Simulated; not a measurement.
# AlGaN2 (P3m1): a series of runs

The runs below take AlGaN2 through band structure, with PBEsol.

All numbers are computed with an electronic-structure code; they aren't measurements. Logs are shortened: lines on timing, memory, paths and dates and some standing lists are left out, and cuts for length are marked.

## (1) Starting point

The structure is trigonal, space group P3m1 (No. 156). The conventional cell has a = 3.145 Å, b = 3.145 Å, c = 5.097 Å, α = 90.00°, β = 90.00°, γ = 120.00°. Ga (site symmetry 3m) is surrounded by 4 N at 1.93 to 1.96 Å. Al (site symmetry 3m) has 4 N at 1.89 to 1.90 Å as nearest neighbours. N (site symmetry 3m) has 1 Al at 1.89 Å and 3 Ga at 1.93 Å as nearest neighbours. N (site symmetry 3m) is surrounded by 3 Al at 1.90 Å and 1 Ga at 1.96 Å.

The cell comes from a database or a generator and needn't be the stable form of this composition.

## (2) Band structure, PBEsol

The input, input.yaml:

```yaml
crystal:
  lattice:
    - [3.1452826441, 0.0, 0.0]
    - [-1.572641322, 2.7238946718, 0.0]
    - [0.0, 0.0, 5.09689373]
  atoms:
    - { symbol: Ga, position: [0.6666666667, 0.3333333333, 0.49717421] }
    - { symbol: Al, position: [0.0, 0.0, 0.99926377] }
    - { symbol: "N", position: [0.0, 0.0, 0.62815839] }
    - { symbol: "N", position: [0.6666666667, 0.3333333333, 0.11180364] }
hamiltonian:
  xc: pbesol
  pseudopotentials: { kind: paw }
kpoints:
  mp_grid: { grid: [10, 10, 5] }
  band_path:
    path:
      - [[0.0, 0.0, 0.0], [0.5, 0.0, 0.0], [0.3333333333, 0.3333333333, 0.0], [0.0, 0.0, 0.0], [0.0, 0.0, 0.5], [0.5, 0.0, 0.5], [0.3333333333, 0.3333333333, 0.5], [0.0, 0.0, 0.5]]
      - [[0.5, 0.0, 0.5], [0.5, 0.0, 0.0]]
      - [[0.3333333333, 0.3333333333, 0.0], [0.3333333333, 0.3333333333, 0.5]]
    npoints: 14
scf:
  occupations: { method: fermi_dirac, width: 0.05 }
  n_extra_bands: 10
output:
  forces: true
  stress: true
  eigenvalues: true
  fatbands: true
```

Potentials or basis: built-in PAW.

Launch:

```bash
$ dft run input.yaml --threads 2 --pin off --max-ram 5632MiB --backend cpu --events-out ev --progress --plain --runs-dir out
```

Output:

```text
Warning: RAYON_NUM_THREADS=2 ignored (pool sized by the plan → 2); use --threads N
scf.n_extra_bands = 10 over 13 filled bands (N_el = 26.0): the run solves 23 bands
Engine: dft, x86_64-unknown-linux-gnu
Pseudopotentials: kind: paw
Pseudopotential: Ga, paw, valence charge 13, recommended cutoff 420 eV (normal), Ga.paw
Pseudopotential: Al, paw, valence charge 3, recommended cutoff 420 eV (normal), Al.paw
Pseudopotential: N, paw, valence charge 5, recommended cutoff 420 eV (normal), N.paw
Functional definition: PBEsol
  exchange = pbesol_x
  correlation = pbesol_c
Crystal: 4 atoms, lattice volume = 43.667 Å³
Basis set: ecut = 420 eV, 845 PW (Γ), exchange–correlation on 48×48×72 points (8 copies of the dense FFT grid, shifted against one another)
Bands: 23, of which v1, the nominal top of the filled ones, is band 13 counted from 1 (12 counted from 0)
Symmetry: 6 space group operations
Space group: P3m1 (ITA 156), of the structure as read, at distance tolerance 3.5e-5 Å
k-points: 58 of 500 (time reversal used)
Non-local potential: Ga, projectors of the file, l = 0: 2, l = 1: 2, l = 2: 3, l = 3: 1
Non-local potential: Al, projectors of the file, l = 0: 2, l = 1: 2, l = 2: 1
Non-local potential: N, projectors of the file, l = 0: 2, l = 1: 2, l = 2: 1
PAW form: soft (Blöchl's): semilocal exchange-correlation on the pseudo side does not see the compensation charge
PAW frozen core: Ga, regenerated for the run's functional, and the local potential with it (the file was generated under x = pbe(κ = 0.804, μ = 0.2195149727645171), c = pbe(β = 0.06672455060314922))
PAW frozen core: Al, regenerated for the run's functional, and the local potential with it (the file was generated under x = pbe(κ = 0.804, μ = 0.2195149727645171), c = pbe(β = 0.06672455060314922))
PAW frozen core: N, regenerated for the run's functional, and the local potential with it (the file was generated under x = pbe(κ = 0.804, μ = 0.2195149727645171), c = pbe(β = 0.06672455060314922))
PAW one-centre angular grid: Ga, 590 points (default); XC on 64 Gauss nodes
PAW one-centre angular grid: Al, 110 points (default); XC on 64 Gauss nodes
PAW one-centre angular grid: N, 110 points (default); XC on 64 Gauss nodes
Initial density: superposition of atomic densities (neutral atoms: chi_scale 0, normalization atom), corrected by the library's trained network
Initial wavefunctions: pseudopotential atomic-orbital guess
Functional: x = pbesol(κ = 0.804, μ = 0.12345679012345678), c = pbesol(β = 0.046)
SCF iter   1: F=—  HF=-5028.792710 eV  |F-HF|=—  |Δ(HF+E_count)|=         —  Δρ=1.18e-2  dr2=6.36e-2  ethr=1.77e-3  ⟨swp⟩=5.2  Hψ=6303  notcnv=0  defer=11
preconditioner: auto → none  [insulator: Δε(μ)=2.750 eV  Ē_g=18.947 eV  σ=0.050 eV  W_gap=1.00  n_scr=10 (ndim 8)  ℏωp=28.7 eV  f_vac=0.000  D(μ)=0.00/eV (n_scr^D=0)  ε∞_Penn≈3.3]
SCF iter   2: F=—  HF=-5028.776709 eV  |F-HF|=—  |Δ(HF+E_count)|=   1.60e-2  Δρ=3.94e-3  dr2=8.45e-3  ethr=2.44e-4  ⟨swp⟩=2.0  Hψ=2228  notcnv=0  defer=134
SCF iter   3: F=—  HF=-5028.774413 eV  |F-HF|=—  |Δ(HF+E_count)|=   2.30e-3  Δρ=6.95e-4  dr2=1.75e-4  ethr=3.25e-5  ⟨swp⟩=2.2  Hψ=1888  notcnv=0  defer=134
SCF iter   4: F=—  HF=-5028.774335 eV  |F-HF|=—  |Δ(HF+E_count)|=   7.71e-5  Δρ=2.82e-4  dr2=3.31e-5  ethr=6.73e-7  ⟨swp⟩=2.1  Hψ=1790  notcnv=0  defer=134
SCF iter   5: F=—  HF=-5028.774249 eV  |F-HF|=—  |Δ(HF+E_count)|=   8.61e-5  Δρ=5.33e-5  dr2=2.66e-6  ethr=1.27e-7  ⟨swp⟩=2.3  Hψ=1808  notcnv=0  defer=134
SCF iter   6: F=—  HF=-5028.774249 eV  |F-HF|=—  |Δ(HF+E_count)|=   7.42e-7  Δρ=1.88e-5  dr2=1.12e-7  ethr=1.02e-8  ⟨swp⟩=2.4  Hψ=1631  notcnv=0  defer=134
SCF iter   7: F=-5028.774249 eV  HF=-5028.774249 eV  |F-HF|=4.86e-9  |Δ(HF+E_count)|=   1.95e-8  Δρ=3.84e-6  dr2=6.68e-9  ethr=3.85e-10  ⟨swp⟩=7.5  Hψ=5279  notcnv=0
SCF 1 converged in 7 iterations: F = -5028.774249 eV  dr2 = 6.68e-9
NSCF: frozen V_eff on 129 k-points
SCF converged after 7 iterations
Free energy (F): -5028.774249 eV
Harris-Foulkes:  -5028.774249 eV  (|F-HF|=4.86e-9)
Internal energy: -5028.774249 eV  (E = F + TS)
E sigma→0 (E₀):  -5028.774249 eV
Fermi energy:    9.871635 eV
--- Per-component energies (eV) ---
  E_band       = -0.845457
  E_kinetic    = 405.439681
  E_local      = -2557.137362  (includes V_loc(G=0)·N_el)
  E_nonlocal   = 531.207968
  E_hartree    = 1160.739747
  E_xc         = -228.397721
  E_vxc        = -241.360848  (∫ρ·V_xc dr)
  E_paw        = -2653.748432  (= ΣΔE_a)
  E_vpaw       = -460.471983  (= ΣTr[D̂ρ^β])
  E_aug_tail   = 0.000137  (compensation charges beyond the density's cutoff)
  E_ewald      = -1687.816583
  E_core_change = 0.938314  (= ΣΔE_core)
  E_smearing   = -0.000000  (= −TS)
  E_closure    = -0.000000  (closes the sum)
  Σ components = -5028.774249   (vs F -5028.774249, Δ=0.00e0)
--- Forces (eV/Å), atoms counted from 1 ---
  atom   1  Ga     0.00000000    -0.00000000    -0.00503379
  atom   2  Al     0.00000000     0.00000000     0.04465949
  atom   3  N     -0.00000000     0.00000000    -0.13548462
  atom   4  N      0.00000000     0.00000000     0.09581325
  max |Σ_I F_I| component: 4.57e-5 eV/Å
--- Stress (GPa, compression-positive) ---
        0.145018       0.000000       0.000000
        0.000000       0.145018      -0.000000
        0.000000      -0.000000       0.177670
  P = ⅓ Tr σ = 0.1559 GPa (1.559 kbar)
--- Band table (eV; the first three rows and the last of 58) ---
  k-point 0: bands = ["-7.2268", "-5.9353", "-4.7618", "-4.7618", "-4.4885", "-4.4885", "-3.6881", "1.7648", "7.3150", "7.3150", "8.3006", "8.4235", "8.4235", "11.2395", "13.8922", "18.0270", "18.8791", "18.8791", "20.2231", "20.5927", "20.5927", "22.9606", "23.3137"]
  k-point 1: bands = ["-7.1029", "-5.9929", "-4.7619", "-4.7619", "-4.4889", "-4.4889", "-3.9624", "2.3641", "7.3743", "7.3743", "7.3982", "8.3599", "8.3599", "11.9821", "13.9764", "17.7835", "18.8473", "18.8473", "19.2926", "20.2659", "20.2659", "23.6348", "23.8012"]
  k-point 2: bands = ["-6.8136", "-6.1734", "-4.7620", "-4.7620", "-4.4897", "-4.4897", "-4.3575", "3.7149", "5.8047", "7.4908", "7.4908", "8.2353", "8.2353", "13.0538", "14.0353", "17.3715", "18.1468", "18.8902", "18.8902", "19.7120", "19.7120", "24.7011", "25.0734"]
  k-point 57: bands = ["-6.1169", "-5.2614", "-4.6637", "-4.5729", "-4.5090", "-3.8539", "-2.8541", "2.3401", "3.3765", "4.1820", "4.8802", "6.8996", "7.2146", "14.6059", "15.1404", "15.8213", "16.4185", "18.1784", "19.4948", "21.0975", "22.6491", "23.2725", "23.9505"]
```

Run time: 2.2 s. Hardware: 2 threads of AMD EPYC 9R45 (Zen 5), shared host; peak memory 0.37 GiB.

What came out:

```yaml
Free_energy: -5028.7742 eV
Pressure: 0.2 GPa
Largest_force: 0.135 eV/Å
Band_gap_on_the_k_mesh: 2.82 eV, direct
Band_gap_along_the_path: 2.82 eV, direct
```

Forces on the atoms (eV/Å):
```
Ga   0.000  0.000 -0.005
Al   0.000  0.000  0.045
N    0.000  0.000 -0.135
N    0.000  0.000  0.096
```

Levels at the corners of the path, in eV from the valence-band top:
| point | band 10 | band 11 | band 12 | band 13 | band 14 | band 15 | band 16 | band 17 |
| --- | --- | --- | --- | --- | --- | --- | --- | --- |
| Γ | -1.11 | -0.12 | 0.00 | 0.00 | 2.82 | 5.47 | 9.60 | 10.46 |
| M | -3.89 | -2.47 | -2.12 | -0.87 | 5.12 | 5.76 | 6.71 | 9.67 |
| K | -4.06 | -2.93 | -2.68 | -2.64 | 4.85 | 8.20 | 8.22 | 8.67 |
| Γ | -1.11 | -0.12 | 0.00 | 0.00 | 2.82 | 5.47 | 9.60 | 10.46 |
| A | -0.91 | -0.91 | -0.21 | -0.21 | 4.85 | 5.58 | 8.88 | 9.54 |
| L | -1.97 | -1.85 | -1.65 | -1.44 | 4.43 | 4.97 | 7.71 | 8.94 |
| H | -4.24 | -3.99 | -1.31 | -1.11 | 6.49 | 6.84 | 7.15 | 7.54 |
| A | -0.91 | -0.91 | -0.21 | -0.21 | 4.85 | 5.58 | 8.88 | 9.54 |
| L | -1.97 | -1.85 | -1.65 | -1.44 | 4.43 | 4.97 | 7.71 | 8.94 |
| M | -3.89 | -2.47 | -2.12 | -0.87 | 5.12 | 5.76 | 6.71 | 9.67 |
| K | -4.06 | -2.93 | -2.68 | -2.64 | 4.85 | 8.20 | 8.22 | 8.67 |
| H | -4.24 | -3.99 | -1.31 | -1.11 | 6.49 | 6.84 | 7.15 | 7.54 |

Caveat: the pressure holds a Pulay correction of +0.5 GPa for the finite cutoff; the PAW data sets come from PBE, with cores solved anew for the run's functional, which leaves a small shift of forces and pressure.

## (3) Band structure, PBEsol, spin-orbit coupling, no magnetisation

input.yaml: that of step 2 with these lines changed.

```diff
@@ -12,3 +12,6 @@
   xc: pbesol
-  pseudopotentials: { kind: paw }
+  pseudopotentials: { kind: paw_fr }
+magnetization:
+  noncollinear: true
+  spin_orbit: true
 kpoints:
@@ -28,2 +31,2 @@
   eigenvalues: true
-  fatbands: true
+  fatbands: false
```

Potentials or basis: built-in PAW.

Launch:

```bash
$ dft run input.yaml --threads 2 --pin off --max-ram 5632MiB --backend cpu --events-out ev --progress --plain --runs-dir out
```

Wall time 6.4 s (2 threads of AMD EPYC 9R45 (Zen 5), shared host); peak memory 0.54 GiB.

Results (log left out):

- Free energy: -5028.8528 eV
- Pressure: 0.1 GPa
- Largest force: 0.136 eV/Å
- Band gap on the k mesh: 2.81 eV, direct
- Band gap along the path: 2.81 eV, direct

Forces on the atoms (eV/Å):
```
Ga   0.000  0.000 -0.005
Al   0.000  0.000  0.045
N    0.000  0.000 -0.136
N    0.000  0.000  0.097
```

Levels at the corners of the path, in eV from the valence-band top:
```
point  band 22  band 23  band 24  band 25  band 26  band 27  band 28  band 29  band 30  band 31
    Γ    -0.13    -0.01    -0.01     0.00     0.00     2.81     2.81     5.46     5.46     9.60
    M    -2.48    -2.13    -2.13    -0.87    -0.87     5.11     5.11     5.75     5.75     6.71
    K    -2.93    -2.69    -2.68    -2.65    -2.63     4.83     4.86     8.20     8.20     8.21
    Γ    -0.13    -0.01    -0.01     0.00     0.00     2.81     2.81     5.46     5.46     9.60
    A    -0.91    -0.23    -0.23    -0.21    -0.21     4.85     4.85     5.57     5.57     8.87
    L    -1.85    -1.65    -1.65    -1.44    -1.44     4.42     4.42     4.97     4.97     7.70
    H    -3.99    -1.32    -1.31    -1.11    -1.11     6.48     6.48     6.82     6.84     7.13
    A    -0.91    -0.23    -0.23    -0.21    -0.21     4.85     4.85     5.57     5.57     8.87
    L    -1.85    -1.65    -1.65    -1.44    -1.44     4.42     4.42     4.97     4.97     7.70
    M    -2.48    -2.13    -2.13    -0.87    -0.87     5.11     5.11     5.75     5.75     6.71
    K    -2.93    -2.69    -2.68    -2.65    -2.63     4.83     4.86     8.20     8.20     8.21
    H    -3.99    -1.32    -1.31    -1.11    -1.11     6.48     6.48     6.82     6.84     7.13
```

Caveat: the pressure holds a Pulay correction of +0.5 GPa for the finite cutoff; the PAW data sets come from PBE, with cores solved anew for the run's functional, which leaves a small shift of forces and pressure.
